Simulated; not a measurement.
# AlClO: the cost of one run

Program: an electronic-structure code. Level of theory: DFT, PBE, plane-wave PAW, default files, scalar-relativistic. These are calculated values, not measurements.

### 1 The starting structure

It takes space group Pmmn (No. 59, orthorhombic). The conventional cell has a = 3.610 Å, b = 3.620 Å, c = 7.670 Å, α = 90.00°, β = 90.00°, γ = 90.00°. Around Al (site symmetry mm2) lie 4 O at 1.81 to 2.06 Å and 2 Cl at 2.52 Å. Cl (site symmetry mm2) is surrounded by 2 Al at 2.52 Å. O (site symmetry mm2) is surrounded by 4 Al at 1.81 to 2.06 Å.

Coordinates:

```xyz
6
Lattice="3.6100 0.0000 0.0000 0.0000 3.6200 0.0000 0.0000 0.0000 7.6700" Properties=species:S:1:pos:R:3 pbc="T T T"
Al    0.0000    1.8100    0.5369
Al    1.8050    0.0000    7.1331
Cl    1.8050    1.8100    2.3010
Cl    0.0000    0.0000    5.3690
O     1.8050    1.8100    7.2098
O     0.0000    0.0000    0.4602
```

### 2 Relaxation of the positions

File input.yaml:

```yaml
crystal:
  lattice:
    - [3.61, 0.0, 0.0]
    - [0.0, 3.62, 0.0]
    - [0.0, 0.0, 7.67]
  atoms:
    - { symbol: Al, position: [0.0, 0.5, 0.07] }
    - { symbol: Al, position: [0.5, 0.0, 0.93] }
    - { symbol: Cl, position: [0.5, 0.5, 0.3] }
    - { symbol: Cl, position: [0.0, 0.0, 0.7] }
    - { symbol: O, position: [0.5, 0.5, 0.94] }
    - { symbol: O, position: [0.0, 0.0, 0.06] }
kpoints:
  mp_grid: { grid: [5, 5, 3] }
scf:
  occupations: { method: fermi_dirac, width: 0.02 }
hamiltonian:
  xc: pbe
  pseudopotentials: { kind: paw }
output:
  forces: true
  stress: true
  populations: true
  efg:
    quadrupole_moments_barn: { Al: 0.1466, Cl: -0.08112, O: -0.02558 }
    contact_densities: true
relax:
  f_tol: 0.02
  max_steps: 60
```

Run with:

```
dft run input.yaml --threads 1 --pin off --max-ram 2560MiB --backend cpu --events-out ev --progress --plain --runs-dir out
```

Q: Estimate wall time and peak memory on 1 thread of Intel Xeon 6975P-C (Granite Rapids), shared host.

About 7.3 s, with a peak of 0.45 GiB.
